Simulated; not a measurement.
# What moves the field gradients of Cu8SiSe6?

Cell of run 1: an entry of the Crystallography Open Database (COD).

Space group Pmn2_1 (No. 31); a = 7.2835, b = 7.2185, c = 10.2281 Å.

```csv
site,Wyckoff,site symmetry,x,y,z
Si,2a,m..,0.0000,0.2500,0.5000
Cu3,4b,1,0.1900,0.1210,0.1500
Cu7,4b,1,0.1890,0.1140,0.8400
Cu11,2a,m..,0.0000,0.7500,0.4800
Cu13,4b,1,0.2180,0.5390,0.2500
Cu17,2a,m..,0.0000,0.6300,0.0390
Se19,2a,m..,0.0000,0.4900,0.6300
Se21,2a,m..,0.0000,0.7830,0.2600
Se23,4b,1,0.2440,0.7480,0.8780
Se27,2a,m..,0.0000,0.0100,0.6300
Se29,2a,m..,0.0000,0.2770,0.0000
```

One atom of each set is listed.

Relaxed positions (PBE, cell held):

Si (0.0000, 0.2514, 0.5082)
Cu3 (0.1920, 0.1583, 0.1577)
Cu7 (0.2147, 0.1060, 0.8426)
Cu11 (0.0000, 0.7313, 0.4643)
Cu13 (0.1879, 0.5152, 0.2483)
Cu17 (0.0000, 0.5902, 0.0349)
Se19 (0.0000, 0.5039, 0.6380)
Se21 (0.0000, 0.7963, 0.2317)
Se23 (0.2382, 0.7523, 0.8879)
Se27 (0.0000, 0.9950, 0.6387)
Se29 (0.0000, 0.2639, 0.9862)

All runs are DFT with the program (plane waves and PAW, scalar-relativistic unless spin–orbit coupling is named, Γ-centred meshes, Fermi–Dirac smearing where given) in this cell.

Run 1: PBE, atoms as given; 420 eV, 4×4×3 k-points, smearing 0.01 eV.
Run 2: r2SCAN, atoms as given; 500 eV, 4×4×3 k-points, smearing 0.01 eV.
Run 3: PBE, atoms relaxed; 420 eV, 4×4×3 k-points, smearing 0.01 eV.
Run 4: r2SCAN, at the relaxed atoms; 500 eV, 4×4×3 k-points, smearing 0.01 eV.

Problem. What does each run give, and what moves the gradients most?

Solution. 

```
run  Se21 V_zz (η)  Se27 V_zz (η)  Se29 V_zz (η)
  1   -9.21 (0.16)    9.04 (0.21)   -5.64 (0.49)
  2   -9.10 (0.17)   10.15 (0.19)   -5.34 (0.57)
  3    6.67 (0.04)   13.04 (0.13)    4.96 (0.20)
  4    6.70 (0.01)   14.50 (0.13)    4.83 (0.29)
```

V_zz in 10²¹ V/m²; 3 of the 11 sets of like atoms are followed. Against run 1, the gradient tensors on these sites move by at most 1.13 in run 2 (Se27), 8.80 in run 3 (Se21), 8.74 in run 4 (Se21). Taken one at a time, the positions of the atoms (as given or relaxed) move the tensors on these sites by up to 8.80 (largest principal value of the change, on Se21), the functional (r2SCAN with its higher cutoff) by 1.46 (Se27). On some sites the largest principal value moves to another axis from run to run, and the sign of V_zz can flip with it.

In runs 1, 3 the gap is small for the k-mesh or the smearing, and small gradients can still move by 0.1 × 10²¹ V/m² or more. In runs 1, 2, 4 the atoms aren't at the calculated equilibrium (largest force 1.5, 1.4, 0.27 eV/Å).

Run times: 4 timed runs behind this (inputs of 30 atoms) needed 6.2 to 26 min of wall time each, on 4 threads of Arm Neoverse N1. Launch command: `dft run input.yaml --threads 4 --pin off --max-ram 8192MiB --backend cpu --events-out ev --progress --plain --runs-dir out`. The hosts were shared with other jobs. The program was a development build.
